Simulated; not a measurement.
## Quadrupolar parameters in SF₆

The cell is a structure deposited in the COD, its atoms then relaxed with PBE in this cell.

```xyz
21
Lattice="6.9014 -4.0696 0.0000 6.9014 4.0696 0.0000 -0.4623 0.0000 4.7268" Properties=species:S:1:pos:R:3 pbc="T T T"
S     8.9598    0.0000    2.7626
S     4.3807    0.0000    1.9642
S     0.0000    0.0000    0.0000
F     9.6967   -1.1249    3.6147
F     3.6438   -1.1249    1.1121
F     3.6438    1.1249    1.1121
F     9.6967    1.1249    3.6147
F    10.1627    0.0000    1.7203
F     3.1778    0.0000    3.0066
F     0.8291    0.0000    1.3572
F    12.5114    0.0000    3.3697
F     7.7562    0.0000    3.8048
F     5.5842    0.0000    0.9221
F     7.4002   -2.9443    4.1414
F     5.9403   -2.9443    0.5854
F     5.9403    2.9443    0.5854
F     7.4002    2.9443    4.1414
F     8.2237   -1.1262    1.9120
F     5.1168   -1.1262    2.8149
F     5.1168    1.1262    2.8149
F     8.2237    1.1262    1.9120
```

Atom numbers follow the list; atoms alike are taken as one site, whose name carries the number of the first.

Computed with an electronic-structure code: DFT, PBE, plane waves and PAW, scalar-relativistic, 420 eV cutoff, Γ-centred 4×4×5 k-points, Fermi–Dirac smearing 0.01 eV.

C_Q = eQV_zz/h, which is 24.18 MHz for Q = 1 b and V_zz = 10²¹ V/m²; η = (V_xx − V_yy)/V_zz. ν_Q = 3|C_Q|/[2I(2I − 1)].

S-33: I = 3/2, Q = -69.40 mb. Q values from Pyykkö, Mol. Phys. 116, 1328 (2018).

```
site  atoms (order as listed)    first shell  C_Q (MHz)  η  ν_Q (MHz)
   S                  1, 2, 3  6 F at 1.59 Å         ≈0  –          0
```

F has no stable isotope with a ground-state quadrupole moment in the table, so these sites are left out.

The relaxation (4 steps) took 66 s of wall time (4.3 min of CPU time) and 1.1 GiB at its peak, on 4 threads of Arm Neoverse N1 (aarch64; 36 cores open to the job, memory cap 8.0 GiB, no GPU), a shared host with a load of 0.9 a core.
